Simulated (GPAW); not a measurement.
Here is a GPAW 26.7.0 calculation.

The input run.py:

```python
import json
import numpy as np
from ase.dft.bandgap import bandgap
from ase.dft.wannier import Wannier
from ase.io import read, write
from ase.units import GPa
from gpaw import GPAW, PW, setup_paths

setup_paths.insert(0, '.')

atoms = read('POSCAR')

calc = GPAW(mode=PW(640),
            xc='WC',
            kpts={'size': (10, 10, 10), 'gamma': True},
            occupations={'name': 'fermi-dirac', 'width': 0.005},
            nbands=11,
            convergence={'density': 1e-05, 'energy': 1e-05},
            maxiter=50,
            txt='gpaw.txt')
atoms.calc = calc
energy = atoms.get_potential_energy()
forces = atoms.get_forces()
stress = atoms.get_stress()
calc.write('gs.gpw')
write('result.traj', atoms)
print(f'Energy: {energy:.6f} eV')
print('Forces (eV/A):')
print(forces.round(4))
print('Stress (GPa):', (stress / GPa).round(3))
print('Fermi level:', round(calc.get_fermi_level(), 4), 'eV')
print(f'Gap: {bandgap(calc)[0]:.4f} eV, direct: {bandgap(calc, direct=True)[0]:.4f} eV')

nocc = int(round(calc.get_number_of_electrons() / 2))
full = calc.fixed_density(kpts={'size': (4, 4, 4), 'gamma': True}, symmetry='off', nbands=nocc + 6,
                          convergence={'bands': nocc}, txt='full.txt')
wan, values = None, []
for seed in range(6):  # several starts, since the search can end in a local maximum
    trial = Wannier(nwannier=nocc, calc=full, nbands=nocc, functional='std',
                    initialwannier='orbitals' if seed == 0 else 'random', rng=np.random.RandomState(seed))
    trial.localize(tolerance=1e-6)
    values.append(trial.get_functional_value())
    print(f'start {seed}: functional {values[-1]:.5f}', flush=True)
    if values[-1] == max(values):
        wan = trial
wan.localize(step=0.1, tolerance=1e-8)
wan.translate_all_to_cell((0, 0, 0))
centres, spreads = wan.get_centers(), wan.get_spreads()
for x, s in zip(centres, spreads):
    d = np.linalg.norm(atoms.repeat(3).positions - atoms.cell.sum(0) - x, axis=1)
    print(x.round(4), f'spread {s:.4f} A^2, nearest {atoms[d.argmin() % len(atoms)].symbol} at {d.min():.3f} A')
onsite = wan.get_hopping((0, 0, 0)).diagonal().real
print('On-site energies:', onsite.round(4))
json.dump({'centres': centres.tolist(), 'spreads': spreads.tolist(), 'onsite': onsite.tolist(), 'values': values},
          open('wannier.json', 'w'))
```

POSCAR

```
SiC
1.0
    0.0000000000      2.1790000000      2.1790000000
    2.1790000000      0.0000000000      2.1790000000
    2.1790000000      2.1790000000      0.0000000000
Si C
1 1
Direct
    0.0000000000      0.0000000000      0.0000000000
    0.7500000000      0.7500000000      0.7500000000
```

Potentials or basis: PAW data sets generated in the run's folder for this functional, pw.

Command:

```console
$ gpaw-setup -f WC C Si
$ OMP_NUM_THREADS=1 python run.py
```

**Question.** Predict the total Wannier spread.

**Answer.** 4.31 Å² over 4 functions.

**Question.** Predict the pressure.

**Answer.** 1.1 GPa.

**Question.** Estimate the band gap on the k mesh.

**Answer.** 1.28 eV, indirect (least direct gap 4.48 eV).

Wannier centres (Å) and spreads (Å²):
| function | x | y | z | spread |
| --- | --- | --- | --- | --- |
| 1 | 2.886 | 2.885 | 3.639 | 1.078 |
| 2 | 3.640 | 2.886 | 2.885 | 1.078 |
| 3 | 3.639 | 3.639 | 3.640 | 1.078 |
| 4 | 2.885 | 3.639 | 2.886 | 1.078 |

Caveat: the cutoff is short for stress and forces, so pressures can be off by a GPa or more. A k mesh can miss the band edges.

Timing: the GPAW run behind this (2 atoms in its input) needed 54 s of wall time on one thread of Intel Xeon at 2.6 GHz (Ice Lake). The host was shared, so the time is rough.
